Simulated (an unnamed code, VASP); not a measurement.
# One calculation of Cu2O (Cuprite), two programs

Contents of INCAR:

```
AGGAC = 1.0
AGGAX = 1.0
ALDAC = 0.0
ALDAX = 1.0
ALGO = Fast
EDIFF = 1E-6
EDIFFG = -0.005
ENCUT = 600
GGA = B5
IBRION = 2
ISIF = 3
ISMEAR = -1
IVDW = 12
LASPH = T
LCHARG = F
LREAL = F
LWAVE = F
NELM = 100
NSW = 40
PREC = Accurate
SIGMA = 0.05
VDW_A1 = 0.4298
VDW_A2 = 4.2359
VDW_S6 = 1.0
VDW_S8 = 2.6996
```

The input KPOINTS:

```
k-points
0
Gamma
  6 6 6
```

Contents of POSCAR:

```
Cu2O
1.0
    4.2600000000      0.0000000000      0.0000000000
    0.0000000000      4.2600000000      0.0000000000
    0.0000000000      0.0000000000      4.2600000000
Cu O
4 2
Direct
    0.7500000000      0.2500000000      0.7500000000
    0.7500000000      0.7500000000      0.2500000000
    0.2500000000      0.7500000000      0.7500000000
    0.2500000000      0.2500000000      0.2500000000
    0.5000000000      0.5000000000      0.5000000000
    0.0000000000      0.0000000000      0.0000000000
```

Contents of input.yaml:

```yaml
crystal:
  lattice:
    - [4.26, 0.0, 0.0]
    - [0.0, 4.26, 0.0]
    - [0.0, 0.0, 4.26]
  atoms:
    - { symbol: Cu, position: [0.75, 0.25, 0.75] }
    - { symbol: Cu, position: [0.75, 0.75, 0.25] }
    - { symbol: Cu, position: [0.25, 0.75, 0.75] }
    - { symbol: Cu, position: [0.25, 0.25, 0.25] }
    - { symbol: O, position: [0.5, 0.5, 0.5] }
    - { symbol: O, position: [0.0, 0.0, 0.0] }
hamiltonian:
  xc: blyp
  pseudopotentials: { kind: paw }
  dispersion: d3bj
kpoints:
  mp_grid: { grid: [6, 6, 6] }
scf:
  occupations: { method: fermi_dirac, width: 0.05 }
output:
  forces: true
  stress: true
  write_density: true
  write_potential: true
  elf: true
  volumetric_format: npy
relax:
  f_tol: 0.01
  max_steps: 40
  cell: { stress_tol: 0.05 }
```

Alike in both runs: task relaxation of cell and atoms; functional BLYP; dispersion D3(BJ); k mesh 6 × 6 × 6; occupations fermi-dirac, width 0.05 eV; no spin polarisation.

|  | VASP | unnamed code |
| --- | --- | --- |
| version | VASP 6.6.1 | unnamed code |
| potentials or method | VASP PAW PBE potentials, release 64 (Cu, O) | unnamed-code PAW |
| plane-wave cutoff (eV) | 600 | 420 |
| valence electrons in the cell | 56 | 88 |

VASP gave:

| Quantity | Value |
| --- | --- |
| gap on the k mesh at the Fermi level, each at its own relaxed structure (eV) | 0.65 |
| relaxed volume (Å³/atom) | 13.00 |
| relaxed cell length with the largest relative difference (Å) | 4.272 |

Problem. What did the unnamed code give for the same quantities?

Solution. gap on the k mesh at the Fermi level, each at its own relaxed structure (eV): 0.66; relaxed volume (Å³/atom): 12.88; relaxed cell length with the largest relative difference (Å): 4.260.

The two sets of potentials don't hold the same shells in valence.

Caveats: the PAW data sets were made with another functional, which shifts forces and pressure a little (VASP); the plane-wave basis is chosen anew once the cell has moved, so the energies of steps on either side of that aren't comparable (unnamed code); the pressure holds a Pulay correction of +0.5 GPa for the finite cutoff (unnamed code); the PAW data sets come from PBE, with cores solved anew for the run's functional, which leaves a small shift of forces and pressure (unnamed code). Zero-point motion and thermal expansion aren't in these numbers. A k mesh can miss the band edges.

Time and hardware:

|  | VASP | unnamed code |
| --- | --- | --- |
| wall time | not given | 14 s |
| run on | 1 core | 2 threads |
| processor | Intel Xeon Platinum 8559C (Emerald Rapids) | Intel Xeon at 2.5 GHz (Skylake/Cascade Lake) |
| launch command | `mpirun -np 1 vasp_std > vasp.out` | `dft run input.yaml --threads 2 --pin off --max-ram 5632MiB --backend cpu --events-out ev --progress --plain --runs-dir out` |

Each time is that of a single run on a shared host, so it is rough. The unnamed code's time covers its whole relaxation, of 3 steps. The unnamed code was a development build.
